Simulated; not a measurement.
The system is EuGe3Rh.

```
Eu Rh Ge
1.0
    -2.20492    2.20492    5.03500
     2.20492   -2.20492    5.03500
     2.20492    2.20492   -5.03500
Eu Rh Ge
1 1 3
Direct
  0.00196 0.00196 0.00000
  0.34877 0.34877 0.00000
  0.58654 0.58654 0.00000
  0.74427 0.24427 0.50000
  0.24427 0.74427 0.50000
```

The cell is a database's computed one.

| Quantity | Value |
| --- | --- |
| Program | unnamed code |
| Task | relaxation of cell and atoms |
| Functional | PBEsol |
| Dispersion | D4 |
| Potentials or basis | built-in PAW |
| Cutoff | 420 eV (not typed: the program's choice for these potentials) |
| k mesh | 9 × 9 × 9 |
| Occupations | fermi-dirac, width 0.05 eV |
| Spin | collinear spin, ferromagnetic start |
| Starting moments | [7.0, 0.6, 0.0, 0.0, 0.0] μB |

At the start: volume 19.58 Å³/atom.

Task: How do energy, volume and symmetry change on relaxing?

Result: It ends after 5 steps and the volume is 18.66 Å³/atom (-4.7 %); space group I4mm (No. 107, to 0.05 Å); moment 6.69 μB per cell.

Step by step:
| step | energy change (eV) | largest force (eV/Å) | volume (Å³) |
| --- | --- | --- | --- |
| 1 | 0.0000 | 0.1329 | 97.91 |
| 2 | -0.0671 | 0.0808 | 92.12 |
| 3 | -0.0719 | 0.0257 | 93.39 |
| 4 | -0.0720 | 0.0074 | 93.30 |
| 5 | -0.0702 | 0.0072 | 93.30 |

Final structure:
```
CELL_PARAMETERS angstrom
-2.16560 2.16560 4.97349
2.16560 -2.16560 4.97349
2.16560 2.16560 -4.97349
ATOMIC_POSITIONS crystal
Eu 0.00282 0.00282 0.00000
Rh 0.34942 0.34942 0.00000
Ge 0.58625 0.58625 0.00000
Ge 0.74366 0.24366 0.50000
Ge 0.24366 0.74366 0.50000
```

Caveat: the plane-wave basis is chosen anew once the cell has moved, so the energies of steps on either side of that aren't comparable; without U or exact exchange the f levels are misplaced, which can close gaps and shift moments and volumes; the PAW data sets come from PBE, with cores solved anew for the run's functional, which leaves a small shift of forces and pressure.

Time and hardware: the PBEsol+D4 cell relaxation behind this (5 atoms in its input) took 2.3 min on 2 threads of Intel Xeon Platinum 8488C (Sapphire Rapids), with a peak memory of 0.87 GiB. The command was `dft run input.yaml --threads 2 --pin off --max-ram 5632MiB --backend cpu --events-out ev --progress --plain --runs-dir out`. The host was shared, and the program was a development build.
